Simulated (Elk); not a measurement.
The system is RbH.

```
CELL_PARAMETERS angstrom
0.00000 3.01850 3.01850
3.01850 0.00000 3.01850
3.01850 3.01850 0.00000
ATOMIC_POSITIONS crystal
Rb 0.00000 0.00000 0.00000
H 0.50000 0.50000 0.50000
```

Base run:

* Program: Elk 11.2.3 (patched build)
* Functional: TB-mBJ
* Potentials or basis: APW+lo
* rgkmax: 8
* k mesh: 8 × 8 × 8
* Occupations: fermi-dirac, width 0.05 eV
* Spin: no spin polarisation

Its results: band gap on the k mesh 5.40 eV, direct.

Task: The run is repeated on the same cell with these changes: functional from TB-mBJ to PBEsol. What comes out?

Result: Band gap on the k mesh 2.73 eV, direct.

Caveats: this is a model potential without an energy functional, so only levels have meaning (some runs).

Time and hardware: of two timed runs behind this (inputs of 2 atoms), the shorter took 11 s of wall time and the longer 27 s, on 4 threads of Intel Xeon Platinum 8488C (Sapphire Rapids). The hosts were shared, so the times are rough.
